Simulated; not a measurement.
# InOF2 (C2): convergence with k mesh

Aim: find how far k mesh must go before the results for InOF2 settle, at PBE. This setting moves, with any that are tied to it; all else stays.

Program: an electronic-structure code. These are calculated values, not measurements. Logs are shortened: lines on timing, memory, paths and dates and some standing lists are left out, and cuts for length are marked.

## (1) The crystal as given

Symmetry: C2, No. 5, monoclinic system. Conventional cell: a = 6.319 Å, b = 5.214 Å, c = 3.968 Å, α = 90.00°, β = 98.03°, γ = 90.00°. In (site symmetry 2) is surrounded by 4 F at 2.13 to 2.17 Å and 2 O at 2.14 Å. F (site symmetry 1) has 2 In at 2.13 to 2.17 Å as nearest neighbours. O (site symmetry 2) has 2 In at 2.14 Å as nearest neighbours.

The cell comes from a database or a generator and needn't be the stable form of this composition.

## (2) With k mesh 2 × 2 × 2

input.yaml

```yaml
crystal:
  lattice:
    - [3.159598, -2.607217, 0.0]
    - [3.159598, 2.607217, 0.0]
    - [-0.554526, 0.0, 3.928851]
  atoms:
    - { symbol: In, position: [0.994172, 0.005828, 0.0] }
    - { symbol: F, position: [0.877186, 0.5096, 0.875769] }
    - { symbol: F, position: [0.4904, 0.122814, 0.124231] }
    - { symbol: O, position: [0.147242, 0.852758, 0.5] }
hamiltonian:
  xc: pbe
  pseudopotentials: { kind: paw_fr }
magnetization:
  noncollinear: true
  spin_orbit: true
kpoints:
  mp_grid: { grid: [2, 2, 2] }
scf:
  occupations: { method: cold, width: 0.1 }
output:
  forces: true
  stress: true
  eigenvalues: true
```

Potentials or basis: built-in PAW.

Launch:

```console
dft run input.yaml --threads 2 --pin off --max-ram 5632MiB --backend cpu --events-out ev --progress --plain --runs-dir out
```

Run time: 2.2 s. Hardware: 2 threads of Arm Neoverse V1, shared host; peak memory 0.42 GiB.

What came out:

```yaml
Free_energy: -7781.5915 eV
Pressure: -1.5 GPa
Largest_force: 0.435 eV/Å
Band_gap_on_the_k_mesh: none (metal or under the smearing width)
```

## (3) With k mesh 3 × 3 × 3

Changes to input.yaml since step 2:

```diff
@@ -17,3 +17,3 @@
 kpoints:
-  mp_grid: { grid: [2, 2, 2] }
+  mp_grid: { grid: [3, 3, 3] }
 scf:
```

Potentials or basis: built-in PAW.

Launch:

```console
dft run input.yaml --threads 2 --pin off --max-ram 5632MiB --backend cpu --events-out ev --progress --plain --runs-dir out
```

Run time: 5.4 s. Hardware: 2 threads of Arm Neoverse V1, shared host; peak memory 0.47 GiB.

Results:

```yaml
Free_energy: -7781.5642 eV
Pressure: -1.3 GPa
Largest_force: 0.355 eV/Å
Band_gap_on_the_k_mesh: none (metal or under the smearing width)
```

## (4) With k mesh 4 × 4 × 4

Changes to input.yaml since step 3:

```diff
@@ -17,3 +17,3 @@
 kpoints:
-  mp_grid: { grid: [3, 3, 3] }
+  mp_grid: { grid: [4, 4, 4] }
 scf:
```

Launch:

```console
dft run input.yaml --threads 2 --pin off --max-ram 5632MiB --backend cpu --events-out ev --progress --plain --runs-dir out
```

Run time: 12 s. Hardware: 2 threads of Arm Neoverse V1, shared host; peak memory 0.52 GiB.

Results:

```yaml
Free_energy: -7781.5762 eV
Pressure: -1.4 GPa
Largest_force: 0.391 eV/Å
Band_gap_on_the_k_mesh: none (metal or under the smearing width)
```

## (5) With k mesh 5 × 5 × 5

Changes to input.yaml since step 4:

```diff
@@ -17,3 +17,3 @@
 kpoints:
-  mp_grid: { grid: [4, 4, 4] }
+  mp_grid: { grid: [5, 5, 5] }
 scf:
```

Launch:

```console
dft run input.yaml --threads 2 --pin off --max-ram 5632MiB --backend cpu --events-out ev --progress --plain --runs-dir out
```

Wall time 19 s (2 threads of Arm Neoverse V1, shared host); peak memory 0.56 GiB.

What came out:

- Free energy: -7781.5794 eV
- Pressure: -1.4 GPa
- Largest force: 0.407 eV/Å
- Band gap on the k mesh: none (metal or under the smearing width)

## (6) With k mesh 6 × 6 × 6

Changes to input.yaml since step 5:

```diff
@@ -17,3 +17,3 @@
 kpoints:
-  mp_grid: { grid: [5, 5, 5] }
+  mp_grid: { grid: [6, 6, 6] }
 scf:
```

Potentials or basis: built-in PAW.

Launch:

```console
dft run input.yaml --threads 2 --pin off --max-ram 5632MiB --backend cpu --events-out ev --progress --plain --runs-dir out
```

Wall time 32 s (2 threads of Arm Neoverse V1, shared host); peak memory 0.66 GiB.

The run converged. Its results:

* Free energy: -7781.5784 eV
* Pressure: -1.4 GPa
* Largest force: 0.398 eV/Å
* Band gap on the k mesh: none (metal or under the smearing width)

## (7) With k mesh 8 × 8 × 8

Changes to input.yaml since step 6:

```diff
@@ -17,3 +17,3 @@
 kpoints:
-  mp_grid: { grid: [6, 6, 6] }
+  mp_grid: { grid: [8, 8, 8] }
 scf:
```

Launch:

```console
dft run input.yaml --threads 2 --pin off --max-ram 5632MiB --backend cpu --events-out ev --progress --plain --runs-dir out
```

Run time: 71 s. Hardware: 2 threads of Arm Neoverse V1, shared host; peak memory 0.92 GiB.

The run converged. Its results:

```
Free energy            : -7781.5784 eV
Pressure               : -1.4 GPa
Largest force          : 0.399 eV/Å
Band gap on the k mesh : none (metal or under the smearing width)
```

## (8) With k mesh 9 × 9 × 9

Changes to input.yaml since step 7:

```diff
@@ -17,3 +17,3 @@
 kpoints:
-  mp_grid: { grid: [8, 8, 8] }
+  mp_grid: { grid: [9, 9, 9] }
 scf:
```

Launch:

```console
dft run input.yaml --threads 2 --pin off --max-ram 5632MiB --backend cpu --events-out ev --progress --plain --runs-dir out
```

Run time: 96 s. Hardware: 2 threads of Arm Neoverse V1, shared host; peak memory 1.1 GiB.

It converged, with:

```yaml
Free_energy: -7781.5784 eV
Pressure: -1.4 GPa
Largest_force: 0.398 eV/Å
Band_gap_on_the_k_mesh: none (metal or under the smearing width)
```

## (9) With k mesh 11 × 11 × 11

Changes to input.yaml since step 8:

```diff
@@ -17,3 +17,3 @@
 kpoints:
-  mp_grid: { grid: [9, 9, 9] }
+  mp_grid: { grid: [11, 11, 11] }
 scf:
```

Potentials or basis: built-in PAW.

Launch:

```console
dft run input.yaml --threads 2 --pin off --max-ram 5632MiB --backend cpu --events-out ev --progress --plain --runs-dir out
```

Output:

```text
Warning: RAYON_NUM_THREADS=2 ignored (pool sized by the plan → 2); use --threads N
Engine: dft, aarch64-unknown-linux-gnu
Pseudopotentials: kind: paw_fr
Pseudopotential: In, paw_fr, valence charge 13, recommended cutoff 420 eV (normal), In.paw#standard-fr
Pseudopotential: F, paw_fr, valence charge 7, recommended cutoff 420 eV (normal), F.paw#standard-fr
Pseudopotential: O, paw_fr, valence charge 6, recommended cutoff 420 eV (normal), O.paw#standard-fr
Functional definition: PBE
  parameter kappa = 0.804
  parameter beta = 0.06672455060314922
  exchange = pbe_x(kappa = kappa, mu = beta*pi^2/3)
  correlation = pbe_c(beta = beta)
non-collinear run that drives no moment, with spin-orbit: no starting moment large enough to seed its density (crystal.atoms[].spin), no starting occupations that ask for one, no magnetisation constraint and no magnetic field, so the semilocal B_xc is pinned to zero
Crystal: 4 atoms, lattice volume = 64.730 Å³
Basis set: ecut = 420 eV, 1251 PW (Γ), exchange–correlation on 60×60×54 points (8 copies of the dense FFT grid, shifted against one another)
Bands: 42, of which v1, the nominal top of the filled ones, is band 33 counted from 1 (32 counted from 0)
Symmetry: 2 space group operations + 2 with time reversal
Magnetic group: BNS 5.14 (UNI 21), of the structure as read, at distance tolerance 4.0e-5 Å
k-points: 366 of 1331 (time reversal used)
Projection manifold: j_resolved (fully-relativistic pseudo-atomic orbitals)
Non-local potential: In, projectors of the file, l = 0: 2, l = 1: 4, l = 2: 4, l = 3: 4
Non-local potential: F, projectors of the file, l = 0: 2, l = 1: 4, l = 2: 2
Non-local potential: O, projectors of the file, l = 0: 2, l = 1: 4, l = 2: 2
PAW form: soft (Blöchl's): semilocal exchange-correlation on the pseudo side does not see the compensation charge
PAW one-centre angular grid: In, 590 points (default); XC on 64 Gauss nodes
PAW one-centre angular grid: F, 110 points (default); XC on 64 Gauss nodes
PAW one-centre angular grid: O, 110 points (default); XC on 64 Gauss nodes
Initial density: superposition of atomic densities (chi_scale 0.1, normalization cell, long waves kept (reshape's long-wave potential 0.04 eV rms))
Initial wavefunctions: pseudopotential atomic-orbital guess
Functional: x = pbe(κ = 0.804, μ = 0.2195149727645171), c = pbe(β = 0.06672455060314922)
[... 12 lines left out ...]
SCF iter  11: F=—  HF=-7781.578444 eV  |F-HF|=—  |Δ(HF+E_count)|=   6.09e-6  S|Δr|=    0.00e0  Δρ=5.97e-5  dr2=2.08e-6  dr2_m=0.00e0 (ungated)  ethr=7.53e-8  |M|=0.00e0 ∫|m|=0.00e0 μB  |m|>n=0.0e0 m-floor=0.0e0 τ_xc=0.0e0  β_m=0.96  ⟨swp⟩=2.1  Hψ=20004  notcnv=0  defer=904
SCF iter  12: F=—  HF=-7781.578446 eV  |F-HF|=—  |Δ(HF+E_count)|=   1.71e-6  S|Δr|=    0.00e0  Δρ=2.53e-5  dr2=2.63e-7  dr2_m=0.00e0 (ungated)  ethr=6.31e-9  |M|=0.00e0 ∫|m|=0.00e0 μB  |m|>n=0.0e0 m-floor=0.0e0 τ_xc=0.0e0  β_m=0.98  ⟨swp⟩=2.0  Hψ=20820  notcnv=0  defer=904
SCF iter  13: F=-7781.578446 eV  HF=-7781.578446 eV  |F-HF|=1.83e-8  |Δ(HF+E_count)|=   2.39e-7  S|Δr|=    0.00e0  Δρ=3.92e-6  dr2=1.07e-8  dr2_m=0.00e0 (ungated)  ethr=3.03e-10  |M|=0.00e0 ∫|m|=0.00e0 μB  |m|>n=0.0e0 m-floor=0.0e0 τ_xc=0.0e0  ⟨swp⟩=11.7  Hψ=73904  notcnv=0
SCF 1 converged in 13 iterations: F = -7781.578446 eV  dr2 = 1.07e-8
SCF converged after 13 iterations
Stability not checked: this state was not tested for a lower state beside it, because cold or Methfessel-Paxton smearing, or corrected tetrahedra, fill the levels in a way that the test cannot read (fill_not_monotonic; see scf.lower_state_search)
Magnetization: |M| = 0.0000 μB,  M = (+0.0000, +0.0000, +0.0000) μB
Absolute magnetization: 0.0000 μB (∫|m|)
  site 0: m = (+0.0000, +0.0000, +0.0000) μB, |m| = 0.0000 μB  (R = 0.88 Å)
  site 1: m = (+0.0000, +0.0000, +0.0000) μB, |m| = 0.0000 μB  (R = 0.88 Å)
  site 2: m = (+0.0000, +0.0000, +0.0000) μB, |m| = 0.0000 μB  (R = 0.88 Å)
  site 3: m = (+0.0000, +0.0000, +0.0000) μB, |m| = 0.0000 μB  (R = 0.88 Å)
Free energy (F): -7781.578446 eV
Harris-Foulkes:  -7781.578446 eV  (|F-HF|=1.83e-8)
Internal energy: -7781.571214 eV  (E = F + TS)
E sigma→0 (E₀):  -7781.576036 eV
Entropy (-TS):   -0.007232 eV (-1.808 meV/atom)
Fermi energy:    1.757727 eV
--- Per-component energies (eV) ---
  E_band       = -206.015212
  E_kinetic    = 825.572053
  E_local      = -3111.468115  (includes V_loc(G=0)·N_el)
  E_nonlocal   = 567.500238
  E_hartree    = 1191.740609
  E_xc         = -442.845223
  E_vxc        = -390.552175  (∫ρ·V_xc dr)
  E_paw        = -4722.082095  (= ΣΔE_a)
  E_vpaw       = -480.553829  (= ΣTr[D̂ρ^β])
  E_aug_tail   = 0.006452  (compensation charges beyond the density's cutoff)
  E_ewald      = -2089.995132
  E_smearing   = -0.007232  (= −TS)
  E_closure    = -0.000000  (closes the sum)
  Σ components = -7781.578446   (vs F -7781.578446, Δ=0.00e0)
--- Forces (eV/Å), atoms counted from 1 ---
  atom   1  In     0.00000000    -0.34857361    -0.00000000
  atom   2  F     -0.03152399    -0.02479027     0.03285281
  atom   3  F      0.03152399    -0.02479027    -0.03285281
  atom   4  O     -0.00000000     0.39817696     0.00000000
  max |Σ_I F_I| component: 2.28e-5 eV/Å
--- Stress (GPa, compression-positive) ---
       -0.282331       0.000000       0.472731
        0.000000      -0.453039      -0.000000
        0.472736      -0.000000      -3.555722
  P = ⅓ Tr σ = -1.4304 GPa (-14.304 kbar)
--- Band table (eV; the first three rows and the last of 366) ---
  k-point 0: bands = ["-19.3263", "-19.3263", "-18.9530", "-18.9530", "-14.2331", "-14.2331", "-10.4420", "-10.4420", "-10.2537", "-10.2537", "-9.6701", "-9.6701", "-9.3964", "-9.3964", "-9.1736", "-9.1736", "-1.8835", "-1.8835", "-1.3856", "-1.3856", "-0.6358", "-0.6358", "-0.1840", "-0.1840", "0.0273", "0.0273", "0.2717", "0.2717", "1.0439", "1.0439", "1.4832", "1.4832", "1.6506", "1.6506", "4.8020", "4.8020", "12.1191", "12.1191", "12.7546", "12.7546", "12.9684", "12.9684"]
  k-point 1: bands = ["-19.3234", "-19.3233", "-18.9537", "-18.9536", "-14.2209", "-14.2090", "-10.4774", "-10.4157", "-10.3030", "-10.1956", "-9.6896", "-9.6586", "-9.4081", "-9.3965", "-9.2358", "-9.1277", "-1.8820", "-1.8719", "-1.4450", "-1.4193", "-0.6942", "-0.6881", "-0.1706", "-0.1525", "0.0355", "0.0431", "0.2595", "0.2675", "0.9616", "0.9674", "1.4810", "1.4862", "1.6570", "1.6599", "4.9975", "4.9991", "12.0185", "12.1006", "12.4075", "12.6780", "13.2085", "13.3358"]
  k-point 2: bands = ["-19.3155", "-19.3154", "-18.9557", "-18.9555", "-14.1762", "-14.1550", "-10.5123", "-10.3964", "-10.3398", "-10.1440", "-9.7118", "-9.6536", "-9.4413", "-9.4037", "-9.2897", "-9.1167", "-1.8755", "-1.8494", "-1.5759", "-1.5370", "-0.8011", "-0.7878", "-0.1393", "-0.1225", "0.0367", "0.0458", "0.2316", "0.2450", "0.8252", "0.8330", "1.4671", "1.4744", "1.6804", "1.6841", "5.4941", "5.5020", "11.6407", "11.6754", "12.5475", "12.6756", "13.6784", "13.7091"]
  k-point 365: bands = ["-19.0400", "-19.0395", "-18.9892", "-18.9885", "-13.9746", "-13.9673", "-10.5412", "-10.5213", "-10.4367", "-10.3511", "-9.7142", "-9.6876", "-9.6719", "-9.6116", "-9.4077", "-9.3621", "-4.0094", "-4.0083", "-0.7566", "-0.7340", "-0.6579", "-0.6540", "-0.4891", "-0.4695", "0.0283", "0.0356", "0.4461", "0.4534", "1.0363", "1.0452", "1.4967", "1.5036", "1.8386", "1.8399", "9.3968", "9.4087", "11.3917", "11.5365", "11.8335", "11.9601", "12.3259", "12.3624"]
```

Wall time 2.9 min (2 threads of Arm Neoverse V1, shared host); peak memory 1.6 GiB.

What came out:

```
Free energy            : -7781.5784 eV
Pressure               : -1.4 GPa
Largest force          : 0.398 eV/Å
Band gap on the k mesh : none (metal or under the smearing width)
```

## (10) Result

| k mesh | energy less the tightest run, at zero smearing (meV/atom) | pressure (GPa) | largest force (eV/Å) | SCF cycles | CPU time (s) | peak memory (GiB) |
| --- | --- | --- | --- | --- | --- | --- |
| 2 × 2 × 2 | -2.93 | -1.54 | 0.435 | 12 | 4.2 | 0.42 |
| 3 × 3 × 3 | 4.03 | -1.32 | 0.355 | 13 | 10 | 0.47 |
| 4 × 4 × 4 | 0.24 | -1.42 | 0.391 | 13 | 23 | 0.52 |
| 5 × 5 × 5 | -0.24 | -1.44 | 0.407 | 13 | 37 | 0.56 |
| 6 × 6 × 6 | 0.07 | -1.43 | 0.398 | 13 | 64 | 0.66 |
| 8 × 8 × 8 | 0.00 | -1.43 | 0.399 | 13 | 140 | 0.92 |
| 9 × 9 × 9 | 0.01 | -1.43 | 0.398 | 13 | 190 | 1.1 |
| 11 × 11 × 11 | 0.00 | -1.43 | 0.398 | 13 | 350 | 1.6 |

Against the tightest run, the energy stays within 1 meV/atom from 4 × 4 × 4 on; the pressure stays within 0.1 GPa from 4 × 4 × 4 on; the largest force stays within 0.005 eV/Å from 6 × 6 × 6 on. Meshes of other sizes hit other points, so gaps and Fermi surfaces needn't settle smoothly. The tightest run that finished is the yardstick and may itself not be fully converged.
